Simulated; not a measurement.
Method: DFT PBE, scalar-relativistic, plane waves, PAW. Settings: cutoff 420 eV, Γ-centred meshes no coarser than 0.19 Å⁻¹ for metals and 0.3 Å⁻¹ for insulators (2π included), Gaussian smearing.

All energies are static (0 K, no zero-point motion). The comparison covers the computed candidates alone. For metals, differences of a few meV/atom aren't resolved. Spin–orbit coupling is left out. No run is spin-polarised.

3 distinct structures were compared, and only named types are asked about.

Q: Which is lower for Al₂Au, the fluorite or the beta-cristobalite structure, and by how much?

A: The fluorite structure, by 977 meV/atom. It takes 18.6 Å³/atom against 57.0.

Cost: 8 of the runs behind this (PBE cell relaxation) needed 8.7 to 66 s of wall time each (median 22 s), on one thread of various Arm Neoverse and Intel Xeon processors (where recorded). Some shared hosts; development build.
